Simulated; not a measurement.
ZrO2:

```
Zr O
1.0
     3.59610    0.00000    0.00000
     0.00000    3.59610    0.00000
     0.00000    0.00000    5.17700
Zr O
2 4
Direct
  0.50000 0.50000 0.50000
  0.00000 0.00000 0.00000
  0.50000 0.00000 0.79700
  0.50000 0.00000 0.29700
  0.00000 0.50000 0.70300
  0.00000 0.50000 0.20300
```

A run of the program on this cell left the log below. Logs are shortened: lines on timing, memory, paths and dates and some standing lists are left out, and cuts for length are marked.

```text
Warning: RAYON_NUM_THREADS=2 ignored (pool sized by the plan → 2); use --threads N
Engine: dft, x86_64-unknown-linux-gnu
Pseudopotentials: kind: paw
Pseudopotential: Zr, paw, valence charge 12, recommended cutoff 420 eV (normal), Zr.paw
Pseudopotential: O, paw, valence charge 6, recommended cutoff 420 eV (normal), O.paw
Functional definition: RPBE
  parameter kappa = 0.804
  parameter beta = 0.06672455060314922
  exchange = rpbe_x(kappa = kappa, mu = beta*pi^2/3)
  correlation = pbe_c(beta = beta)
Crystal: 6 atoms, lattice volume = 66.949 Å³
Basis set: ecut = 420 eV, 1297 PW (Γ), exchange–correlation on 50×50×72 points (8 copies of the dense FFT grid, shifted against one another)
Bands: 30, of which v1, the nominal top of the filled ones, is band 24 counted from 1 (23 counted from 0)
Symmetry: 16 space group operations
Space group: P42/nmc (ITA 137), of the structure as read, at distance tolerance 4.1e-5 Å
k-points: 30 of 245
Non-local potential: Zr, projectors of the file, l = 0: 3, l = 1: 2, l = 2: 2, l = 3: 2
Non-local potential: O, projectors of the file, l = 0: 2, l = 1: 2, l = 2: 1
PAW form: soft (Blöchl's): semilocal exchange-correlation on the pseudo side does not see the compensation charge
PAW frozen core: Zr, regenerated for the run's functional, and the local potential with it (the file was generated under x = pbe(κ = 0.804, μ = 0.2195149727645171), c = pbe(β = 0.06672455060314922))
PAW frozen core: O, regenerated for the run's functional, and the local potential with it (the file was generated under x = pbe(κ = 0.804, μ = 0.2195149727645171), c = pbe(β = 0.06672455060314922))
PAW one-centre angular grid: Zr, 590 points (default); XC on 64 Gauss nodes
PAW one-centre angular grid: O, 110 points (default); XC on 64 Gauss nodes
Initial density: superposition of atomic densities (neutral atoms: chi_scale 0, normalization atom), corrected by the library's trained network
Initial wavefunctions: pseudopotential atomic-orbital guess
Functional: x = rpbe, c = pbe(β = 0.06672455060314922)
SCF iter   1: F=—  HF=-10668.098613 eV  |F-HF|=—  |Δ(HF+E_count)|=         —  Δρ=4.42e-3  dr2=7.29e-3  ethr=1.77e-3  ⟨swp⟩=5.0  Hψ=3733  notcnv=0
preconditioner: auto → Resta (q_TF=auto, 2.581 Å⁻¹)  ε∞=4.2  [insulator: Δε(μ)=4.093 eV  Ē_g=16.830 eV  σ=0.050 eV  W_gap=1.00  n_scr=20 (ndim 8)  ℏωp=30.1 eV  f_vac=0.019  D(μ)=0.00/eV (n_scr^D=0)  ε∞_Penn≈4.2]
[... 112 lines left out ...]
basis re-selected at this cell: Δ(F+E_penalty+E_count) = -1.686e-3 eV, ΔP = +0.014 GPa vs the last step (what re-selecting the basis moved, of the pressure what is left beyond the Pulay correction that the steps carried, after the strain that the cell walked since its last selection, with what the two solves' SCF thresholds leave and, on support functions, any second-order correction that the steps lacked; it is no measure of the basis error at this ecutwfc). This SCF's stress stands 3.19e-2 GPa from its target on what of the cell is left free (relax.cell.stress_tol is 5.00e-2 GPa) and its largest allowed force component is 2.85e-4 eV/Å (relax.f_tol is 1.00e-2 eV/Å): within both
SCF converged after 5 iterations
Free energy (F): -10668.235175 eV
Harris-Foulkes:  -10668.235175 eV  (|F-HF|=1.62e-10)
Internal energy: -10668.235175 eV  (E = F + TS)
E sigma→0 (E₀):  -10668.235175 eV
Fermi energy:    12.469574 eV
--- Per-component energies (eV) ---
  E_band       = -180.337295
  E_kinetic    = 1371.076820
  E_local      = -2447.380194  (includes V_loc(G=0)·N_el)
  E_nonlocal   = 337.840548
  E_hartree    = 808.974238
  E_xc         = -624.369687
  E_vxc        = -764.069069  (∫ρ·V_xc dr)
  E_paw        = -6555.790134  (= ΣΔE_a)
  E_vpaw       = -295.763877  (= ΣTr[D̂ρ^β])
  E_aug_tail   = 0.009839  (compensation charges beyond the density's cutoff)
  E_ewald      = -3558.357746
  E_core_change = -0.238860  (= ΣΔE_core)
  E_smearing   = -0.000000  (= −TS)
  E_closure    = 0.000000  (closes the sum)
  Σ components = -10668.235175   (vs F -10668.235175, Δ=0.00e0)
--- Forces (eV/Å), atoms counted from 1 ---
  atom   1  Zr     0.00000000     0.00000000     0.00000000
  atom   2  Zr     0.00000000     0.00000000    -0.00000000
  atom   3  O      0.00000000     0.00000000     0.00028506
  atom   4  O      0.00000000     0.00000000     0.00028506
  atom   5  O      0.00000000     0.00000000    -0.00028506
  atom   6  O      0.00000000     0.00000000    -0.00028506
  max |Σ_I F_I| component: 0.00e0 eV/Å
--- Stress (GPa, compression-positive) ---
        0.003203       0.000000       0.000000
        0.000000       0.003203       0.000000
        0.000000       0.000000       0.031908
  P = ⅓ Tr σ = 0.0128 GPa (0.128 kbar)
--- Relaxed structure (9 steps of the walk, 9 accepted, 2 SCFs on fresh bases) ---
  F+E_penalty+E_count = -10668.23517464 eV   max|allowed force component| = 2.851e-4 eV/Å   (the final SCF, on the basis selected at the relaxed cell)
  cell:  # Å, volume = 71.3852 Å³
    - [3.645324037628977, 9.181231462133187e-34, 0.0]
    - [8.328402995403836e-34, 3.645324037628977, 0.0]
    - [0.0, 0.0, 5.371995506370385]
  atoms:
    - { symbol: Zr, position: [0.5, 0.5, 0.49999999999999994] }
    - { symbol: Zr, position: [1.22732667497773e-35, 9.76282582368649e-37, -1.6754138265180674e-19] }
    - { symbol: O, position: [0.5, -2.370971985752406e-36, 0.8143056435866471] }
    - { symbol: O, position: [0.5, -4.881412911843232e-36, 0.31430564358664725] }
    - { symbol: O, position: [-3.960917905609947e-35, 0.5, 0.6856943564133525] }
    - { symbol: O, position: [2.231503045414055e-35, 0.5, 0.18569435641335275] }
```

Problem. Write the input and the command behind it.

Solution. Relaxation of cell and atoms with RPBE, no spin polarisation. The files as run (others can give the same):

input.yaml
```yaml
crystal:
  lattice:
    - [3.5961, 0.0, 0.0]
    - [0.0, 3.5961, 0.0]
    - [0.0, 0.0, 5.177]
  atoms:
    - { symbol: Zr, position: [0.5, 0.5, 0.5] }
    - { symbol: Zr, position: [0.0, 0.0, 0.0] }
    - { symbol: O, position: [0.5, 0.0, 0.797] }
    - { symbol: O, position: [0.5, 0.0, 0.297] }
    - { symbol: O, position: [0.0, 0.5, 0.703] }
    - { symbol: O, position: [0.0, 0.5, 0.203] }
hamiltonian:
  xc: rpbe
  pseudopotentials: { kind: paw }
kpoints:
  mp_grid: { grid: [7, 7, 5] }
scf:
  occupations: { method: fermi_dirac, width: 0.05 }
output:
  forces: true
  stress: true
relax:
  f_tol: 0.01
  max_steps: 40
  cell: { stress_tol: 0.05 }
```

Potentials or basis: built-in PAW.
The run is started by
```bash
$ dft run input.yaml --threads 2 --pin off --max-ram 5632MiB --backend cpu --events-out ev --progress --plain --runs-dir out
```

Caveat: odd divisions of the mesh miss points on the zone boundary, where band edges often lie, so the gap on the mesh can be too wide; the plane-wave basis is chosen anew once the cell has moved, so the energies of steps on either side of that aren't comparable; the pressure holds a Pulay correction of +0.6 GPa for the finite cutoff; the PAW data sets come from PBE, with cores solved anew for the run's functional, which leaves a small shift of forces and pressure.

Run time: the RPBE cell relaxation behind this (6 atoms in its input) took 9.2 s of wall time on 2 threads of Intel Xeon 6975P-C (Granite Rapids), with a peak memory of 0.44 GiB. The host was shared, so the time is rough. The program was a development build.
